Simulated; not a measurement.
# PtSe2 (Sudovikovite) (P-3m1): notebook, part 2 of 2

The steps go on from the part before.

## 3. Phonons, PBEsol

input.yaml reads:

```yaml
crystal:
  lattice:
    - [3.724, 0.0, 0.0]
    - [-1.862, 3.2250786037, 0.0]
    - [0.0, 0.0, 5.062]
  atoms:
    - { symbol: Pt, position: [0.0, 0.0, 0.0] }
    - { symbol: Se, position: [0.6666666667, 0.3333333333, 0.75] }
    - { symbol: Se, position: [0.3333333333, 0.6666666667, 0.25] }
hamiltonian:
  xc: pbesol
  pseudopotentials: { kind: paw }
kpoints:
  mp_grid: { grid: [8, 8, 6] }
scf:
  occupations: { method: fermi_dirac, width: 0.05 }
phonons:
  method: dfpt
```

Potentials or basis: built-in PAW.

Launch:

```bash
dft run input.yaml --threads 2 --pin off --max-ram 5632MiB --backend cpu --events-out ev --progress --plain --runs-dir out
```

Output:

```text
Warning: RAYON_NUM_THREADS=2 ignored (pool sized by the plan → 2); use --threads N
Engine: dft, aarch64-unknown-linux-gnu
Pseudopotentials: kind: paw
Pseudopotential: Pt, paw, valence charge 18, recommended cutoff 420 eV (normal), Pt.paw
Pseudopotential: Se, paw, valence charge 16, recommended cutoff 420 eV (normal), Se.paw
Functional definition: PBEsol
  exchange = pbesol_x
  correlation = pbesol_c
Crystal: 3 atoms, lattice volume = 60.796 Å³
Basis set: ecut = 420 eV, 1205 PW (Γ), exchange–correlation on 50×50×72 points (8 copies of the dense FFT grid, shifted against one another)
Bands: 30, of which v1, the nominal top of the filled ones, is band 25 counted from 1 (24 counted from 0)
Symmetry: 12 space group operations
k-points: 114 of 384 (irreducible under 2 space group operations, time reversal used)
Non-local potential: Pt, projectors of the file, l = 0: 3, l = 1: 2, l = 2: 2, l = 3: 1
Non-local potential: Se, projectors of the file, l = 0: 2, l = 1: 2, l = 2: 3, l = 3: 1
PAW form: soft (Blöchl's): semilocal exchange-correlation on the pseudo side does not see the compensation charge
PAW frozen core: Pt, regenerated for the run's functional, and the local potential with it (the file was generated under x = pbe(κ = 0.804, μ = 0.2195149727645171), c = pbe(β = 0.06672455060314922))
PAW frozen core: Se, regenerated for the run's functional, and the local potential with it (the file was generated under x = pbe(κ = 0.804, μ = 0.2195149727645171), c = pbe(β = 0.06672455060314922))
PAW one-centre angular grid: Pt, 590 points (default); XC on 64 Gauss nodes
PAW one-centre angular grid: Se, 590 points (default); XC on 64 Gauss nodes
Initial density: superposition of atomic densities (neutral atoms: chi_scale 0, normalization atom), corrected by the library's trained network
Initial wavefunctions: pseudopotential atomic-orbital guess
Functional: x = pbesol(κ = 0.804, μ = 0.12345679012345678), c = pbesol(β = 0.046)
SCF iter   1: F=—  HF=-23233.455079 eV  |F-HF|=—  |Δ(HF+E_count)|=         —  Δρ=3.34e-3  dr2=6.25e-3  ethr=1.77e-3  ⟨swp⟩=6.0  Hψ=13273  notcnv=0
preconditioner: auto → LDOS  [insulator: Δε(μ)=0.210 eV  Ē_g=10.136 eV  σ=0.050 eV  W_gap=0.71  n_scr=22 (ndim 8)  ℏωp=22.3 eV  f_vac=0.035  D(μ)=0.66/eV (n_scr^D=2)  ε∞_Penn≈5.9  β→1.0]
SCF iter   2: F=—  HF=-23233.456824 eV  |F-HF|=—  |Δ(HF+E_count)|=   1.75e-3  Δρ=2.41e-3  dr2=4.20e-3  ethr=1.25e-5  ⟨swp⟩=2.0  Hψ=7625  notcnv=0  defer=14
SCF iter   3: F=—  HF=-23233.455062 eV  |F-HF|=—  |Δ(HF+E_count)|=   1.76e-3  Δρ=3.22e-4  dr2=6.85e-5  ethr=8.41e-6  ⟨swp⟩=2.0  Hψ=6543  notcnv=0  defer=14
SCF iter   4: F=—  HF=-23233.455062 eV  |F-HF|=—  |Δ(HF+E_count)|=   8.46e-8  Δρ=9.60e-5  dr2=1.26e-5  ethr=1.37e-7  ⟨swp⟩=2.0  Hψ=4679  notcnv=0  defer=14
SCF iter   5: F=—  HF=-23233.455063 eV  |F-HF|=—  |Δ(HF+E_count)|=   1.28e-6  Δρ=1.64e-5  dr2=8.67e-8  ethr=2.52e-8  ⟨swp⟩=2.0  Hψ=4417  notcnv=0  defer=14
SCF iter   6: F=—  HF=-23233.455062 eV  |F-HF|=—  |Δ(HF+E_count)|=   9.21e-7  Δρ=3.61e-6  dr2=6.24e-9  ethr=1.73e-10  ⟨swp⟩=2.0  Hψ=5782  notcnv=0  defer=14
SCF iter   7: F=—  HF=-23233.455062 eV  |F-HF|=—  |Δ(HF+E_count)|=   5.94e-9  Δρ=1.16e-6  dr2=1.03e-9  ethr=1.25e-11  ⟨swp⟩=2.0  Hψ=5813  notcnv=0  defer=14
SCF iter   8: F=—  HF=-23233.455062 eV  |F-HF|=—  |Δ(HF+E_count)|=  1.56e-10  Δρ=2.37e-7  dr2=1.42e-11  ethr=2.07e-12  ⟨swp⟩=2.0  Hψ=5802  notcnv=0  defer=14
SCF iter   9: F=-23233.455062 eV  HF=-23233.455062 eV  |F-HF|=7.28e-12  |Δ(HF+E_count)|=  2.18e-11  Δρ=2.35e-8  dr2=2.09e-13  ethr=1.00e-12  ⟨swp⟩=5.4  Hψ=14079  notcnv=0
SCF 1 converged in 9 iterations: F = -23233.455062 eV  dr2 = 2.09e-13
DFPT response loops at Γ: preconditioner auto → Kerker (q_TF=auto, 2.641 Å⁻¹) (partly filled bands, converged f_vac=0.032); β = 1.00, the filter's whole step (`scf.mixing.beta` (0.50) is not read by the response loops under this deck's `scf.mixing.preconditioner`; to damp them name `kerker` or `kerker_dos`, under which they read `scf.mixing.beta`, and type it under 1.00, their step now; both keys bind the ground state too); Broyden in place of MSR1
SCF converged after 9 iterations
Free energy (F): -23233.455062 eV
Harris-Foulkes:  -23233.455062 eV  (|F-HF|=7.28e-12)
Internal energy: -23233.449296 eV  (E = F + TS)
E sigma→0 (E₀):  -23233.452179 eV
Entropy (-TS):   -0.005766 eV (-1.922 meV/atom)
Fermi energy:    13.208068 eV
--- Per-component energies (eV) ---
  E_band       = -966.480330
  E_kinetic    = 875.685826
  E_local      = -6799.549114  (includes V_loc(G=0)·N_el)
  E_nonlocal   = -980.900758
  E_hartree    = 3148.216103
  E_xc         = -467.699668
  E_vxc        = -499.564382  (∫ρ·V_xc dr)
  E_paw        = -13053.569202  (= ΣΔE_a)
  E_vpaw       = 141.416889  (= ΣTr[D̂ρ^β])
  E_aug_tail   = -0.001001  (compensation charges beyond the density's cutoff)
  E_ewald      = -5957.935364
  E_core_change = 2.303882  (= ΣΔE_core)
  E_smearing   = -0.005766  (= −TS)
  E_closure    = 0.000000  (closes the sum)
  Σ components = -23233.455062   (vs F -23233.455062, Δ=0.00e0)
--- Band table (eV; the first three rows and the last of 114) ---
  k-point 0: bands = ["-86.4072", "-40.6204", "-40.6204", "-40.5302", "-35.4142", "-35.4142", "-35.4117", "-35.4117", "-35.4001", "-35.4001", "-35.3952", "-35.3952", "-35.3911", "-35.3908", "-2.5707", "0.2735", "5.9346", "6.6614", "6.6614", "9.1395", "9.1395", "10.5844", "12.1021", "12.1021", "13.5778", "14.6317", "14.6317", "16.6635", "17.2608", "20.4057"]
  k-point 1: bands = ["-86.4072", "-40.6204", "-40.6204", "-40.5302", "-35.4141", "-35.4141", "-35.4118", "-35.4118", "-35.3999", "-35.3999", "-35.3955", "-35.3955", "-35.3911", "-35.3908", "-2.4677", "0.0198", "6.3106", "6.6744", "6.6744", "9.1311", "9.1311", "10.5590", "11.9796", "11.9796", "12.9346", "14.8422", "14.8422", "16.8792", "17.9077", "20.3114"]
  k-point 2: bands = ["-86.4072", "-40.6204", "-40.6204", "-40.5302", "-35.4140", "-35.4140", "-35.4118", "-35.4118", "-35.3993", "-35.3993", "-35.3961", "-35.3961", "-35.3912", "-35.3907", "-2.1981", "-0.5135", "6.7007", "6.7007", "7.1570", "9.1154", "9.1154", "10.4160", "11.7645", "11.7645", "11.8818", "15.2633", "15.2633", "17.4640", "18.9498", "20.0576"]
  k-point 113: bands = ["-86.4070", "-40.6287", "-40.6251", "-40.5296", "-35.4139", "-35.4130", "-35.4126", "-35.4122", "-35.3986", "-35.3979", "-35.3975", "-35.3971", "-35.3906", "-35.3905", "-0.6442", "-0.6168", "6.2523", "6.5185", "7.6384", "8.1069", "8.6335", "9.7097", "10.0471", "10.4473", "11.0589", "14.7262", "14.8405", "18.9289", "19.5834", "20.9822"]
--- Phonons (Γ-DFPT): 4 representative perturbations + reference, on 114 of 384 k-points (Σ response iterations 12) ---
  k mesh reduced under 2 symmetry operations, with k and −k counted as one. Each operation leaves every solved perturbation unchanged. A smaller set is not used because it would not reduce the number of displacements times k-points to solve
  ASR residual: 4.327e-4 → 0.000e0 eV/Å²; symmetrization residual: 1.777e-5 eV/Å²
  ASR residual per site (eV/Å²): 4.33e-4 1.09e-4 1.09e-4
  Γ frequencies (cm⁻¹): 0.00 0.00 0.00 174.60 174.60 204.13 221.48 221.48 225.44
  non-analytic LO–TO correction: not included (Born effective charges unavailable; polar crystals: no LO–TO splitting at Γ)
```

second_order_force_constants.tsv:

```text
# format = dft-second-order-force-constants/2
# a1_ang = 3.7240000000038975e0 0e0 0e0
[... 41 lines left out ...]
2	0	0	0	0	0	-7.8720867006905895e0	7.282957139157039e-22	-1.7965653562678805e-22	1.6139790391843153e-22	-7.8720867006905895e0	-4.57890423526576e-22	-1.5986452003516742e-22	-5.543029193674789e-22	-8.156156411747425e0
2	1	0	0	0	1	-4.9048221856558544e-1	-2.83448906576358e-22	-1.2313243498090772e-22	2.8344890342091437e-22	-4.904822185655854e-1	1.4590546915865907e-22	-1.4292445057252842e-22	2.423179649995619e-22	-1.972342858441664e0
2	2	0	0	0	2	8.362568919256175e0	-4.448468073393458e-22	3.0278897060769577e-22	-4.448468073393459e-22	8.362568919256175e0	3.119849543679169e-22	3.0278897060769586e-22	3.1198495436791695e-22	1.0128499270189089e1
```

Wall time 53 s (2 threads of Arm Neoverse V2, shared host); peak memory 0.89 GiB.

What came out:

```
Free energy                   : -23233.4551 eV
Band gap on the k mesh        : none (metal or under the smearing width)
Highest phonon frequency at Γ : 225 cm⁻¹
```

Levels at points of the mesh, in eV from the Fermi level:
| k point | band 22 | band 23 | band 24 | band 25 | band 26 | band 27 | band 28 | band 29 |
| --- | --- | --- | --- | --- | --- | --- | --- | --- |
| (0.00, 0.00, 0.00) | -2.62 | -1.11 | -1.11 | 0.37 | 1.42 | 1.42 | 3.46 | 4.05 |
| (0.00, 0.00, -0.50) | -3.03 | -1.76 | -1.54 | -1.54 | 2.28 | 2.28 | 4.67 | 6.23 |
| (0.00, -0.50, 0.00) | -3.60 | -3.55 | -3.47 | -3.03 | 0.61 | 2.32 | 4.70 | 5.70 |
| (0.00, -0.50, -0.50) | -3.56 | -3.27 | -2.90 | -1.43 | 0.94 | 1.47 | 4.48 | 4.61 |
| (-0.50, 0.00, 0.00) | -3.60 | -3.55 | -3.47 | -3.03 | 0.61 | 2.32 | 4.70 | 5.70 |
| (-0.50, 0.00, -0.50) | -3.56 | -3.27 | -2.90 | -1.43 | 0.94 | 1.47 | 4.48 | 4.61 |

Phonon frequencies in cm⁻¹ (negative: imaginary):
```tsv
q point	frequencies
(0.000, 0.000, 0.000)	0 0 0 175 175 204 221 221 225
```

Caveat: the PAW data sets come from PBE, with cores solved anew for the run's functional, which leaves a small shift of forces and pressure.

## 4. Elastic constants, PBEsol

Edit input.yaml of step 3 so:

```diff
@@ -16,3 +16,7 @@
   occupations: { method: fermi_dirac, width: 0.05 }
-phonons:
-  method: dfpt
+output:
+  forces: true
+  stress: true
+elastic:
+  mode: relaxed_ion
+  stencil: two_point
```

Potentials or basis: built-in PAW.

Launch:

```bash
dft run input.yaml --threads 2 --pin off --max-ram 5632MiB --backend cpu --events-out ev --progress --plain --runs-dir out
```

Output:

```text
Warning: RAYON_NUM_THREADS=2 ignored (pool sized by the plan → 2); use --threads N
[... 7 set-up lines as earlier in the session ...]
Crystal: 3 atoms, lattice volume = 60.796 Å³
Basis set: ecut = 420 eV, 1205 PW (Γ), exchange–correlation on 50×50×72 points (8 copies of the dense FFT grid, shifted against one another)
Bands: 30, of which v1, the nominal top of the filled ones, is band 25 counted from 1 (24 counted from 0)
[... 1 set-up line as earlier in the session ...]
Space group: P-3m1 (ITA 164), of the structure as read, at distance tolerance 3.9e-5 Å
k-points: 50 of 384
[... 5 set-up lines as earlier in the session ...]
[... 396 lines left out ...]
  reference relaxed by the batch: 5 steps; max|allowed force component| 3.27e-1 eV/Å at the deck's positions, 1.07e-6 at the last accepted step, 9.73e-7 by the solve of record
  largest displacement 2.7e-2 Å; the constants are those of the deck's cell at these positions:
  atoms:
    - { symbol: Pt, position: [-1.337673956787628e-34, -2.610040085877794e-35, -5.068524522369171e-35] }
    - { symbol: Se, position: [0.6666666666666666, 0.3333333333333333, 0.7445845082906192] }
    - { symbol: Se, position: [0.3333333333333333, 0.6666666666666666, 0.2554154917093808] }
  C = ∂σ_k/∂η_j (tension-positive GPa; Voigt order 11 22 33 23 13 12):
       180.251     62.864     29.604    -17.142     -0.000      0.000
        62.864    180.251     29.604     17.142     -0.000      0.000
        27.584     27.584     23.366      0.000     -0.000     -0.000
       -17.145     17.145      0.000     27.954     -0.000     -0.000
         0.000     -0.000     -0.000      0.000     27.954    -17.145
         0.000     -0.000     -0.000      0.000    -17.142     58.694
  reference stress σ⁰ (GPa):     -1.025     -1.025      0.979     -0.000      0.000      0.000
  C* (energy form; C + prestress term) asymmetry max|C*_kj − C*_jk| = 1.581e-2 GPa — a small one proves nothing (zero by symmetry where the batch's group is 432, −43m or m−3m); a large one is finite-difference/SCF noise where every solve meets its electron count
  moduli (Voigt/Reuss/Hill, GPa): K = 69.33/23.05/46.19   G = 40.51/21.60/31.05   E = 76.11   ν = 0.225
  mechanically stable: yes (min eigenvalue of sym C = 16.16 GPa)
  strain η (Voigt 11):  stress-route row diagonal C_11 = 180.25 GPa, energy-path curvature d²(F+E_count+ΔE)/dδ²/Ω₀ = 179.99 GPa
         δ    σ_11 (GPa)             F (eV)   n_scf  n_hpsi   n_pw
    -2.000e-3      -1.3865      -23233.4630674       6   44895   1205   relax 4 steps, max|allowed force component| 1.68e-5 eV/Å
     2.000e-3      -0.6655      -23233.4646283       7   47500   1209   relax 3 steps, max|allowed force component| 2.10e-6 eV/Å
  strain η (Voigt 33):  stress-route row diagonal C_33 = 23.37 GPa, energy-path curvature d²(F+E_count+ΔE)/dδ²/Ω₀ = 22.90 GPa
         δ    σ_33 (GPa)             F (eV)   n_scf  n_hpsi   n_pw
    -2.000e-3       0.9307      -23233.4647051       7   20737   1205   relax 3 steps, max|allowed force component| 2.39e-7 eV/Å
     2.000e-3       1.0242      -23233.4632316       7   21654   1207   relax 3 steps, max|allowed force component| 4.58e-7 eV/Å
  strain η (Voigt 23):  stress-route row diagonal C_44 = 27.95 GPa, energy-path curvature d²(F+E_count+ΔE)/dδ²/Ω₀ = 27.62 GPa
         δ    σ_23 (GPa)             F (eV)   n_scf  n_hpsi   n_pw
    -2.000e-3      -0.0562      -23233.4639638       7   47823   1206   relax 3 steps, max|allowed force component| 3.30e-5 eV/Å
     2.000e-3       0.0556      -23233.4639641       7   48986   1206   relax 3 steps, max|allowed force component| 8.50e-7 eV/Å
```

elastic_members.tsv:

```text
[... 14 lines left out ...]
3	2.0000000000e-3	-1.0591980267e0	-9.9105168827e-1	9.7851560621e-1	5.5589659824e-2	2.1416347765e-15	2.2660618881e-15	-2.3233463964e4	-2.3233461272e4	7	48986	1206	3	8.4999129662e-7	0.0000000000e0	-3.2576771303e-2	-3.2570671358e-2	-3.2306384442e-2	8.7492120181e-5	3.3927409908e-20	-1.3570963963e-19	-9.6562301634e-6	0.0000000000e0
```

It took 1.9 min on 2 threads of Arm Neoverse V2, shared host; peak memory 0.48 GiB.

What came out:

```
Free energy            : -23233.4640 eV
Pressure               : 0.4 GPa
Band gap on the k mesh : none (metal or under the smearing width)
Voigt bulk modulus     : 69 GPa
```

Levels at points of the mesh, in eV from the Fermi level:
```
             k point  band 22  band 23  band 24  band 25  band 26  band 27  band 28  band 29
  (0.00, 0.00, 0.00)    -2.62    -1.02    -1.02     0.48     1.35     1.35     3.48     4.04
 (0.00, 0.00, -0.50)    -3.02    -1.76    -1.50    -1.50     2.27     2.27     4.74     6.29
 (0.00, -0.50, 0.00)    -3.50    -3.40    -3.34    -2.97     0.57     2.33     4.80     5.74
(0.00, -0.50, -0.50)    -3.42    -3.15    -2.72    -1.37     0.86     1.50     4.48     4.64
```

Elastic tensor in Voigt notation (GPa, in the Cartesian axes of the cell as first typed):
```
180  63  30 -17   0   0
 63 180  30  17   0   0
 28  28  23   0   0   0
-17  17   0  28   0   0
  0   0   0   0  28 -17
  0   0   0   0 -17  59
```

Caveat: elastic constants of metals need much finer meshes, so these are rough; the PAW data sets come from PBE, with cores solved anew for the run's functional, which leaves a small shift of forces and pressure.

## 5. Summary

```csv
task,spin,k mesh,points for each segment of the path,atoms under strain,gap on the mesh (eV),pressure (GPa)
band structure,"SOC, no magnetisation",8 × 8 × 5,14,-,none,2.2
phonons,off,8 × 8 × 6,-,-,none,-
elastic constants,off,8 × 8 × 6,-,relaxed,none,0.4
```

Alike in all rows: level PBEsol; potentials or basis built-in PAW; cell as given; cutoff (eV) 420; smearing fermi-dirac 0.05 eV.

Caveats: the PAW data sets come from PBE, with cores solved anew for the run's functional, which leaves a small shift of forces and pressure; elastic constants of metals need much finer meshes, so these are rough (some runs).

Total energies depend on the potentials used, so only differences within one code and one set of settings carry meaning.
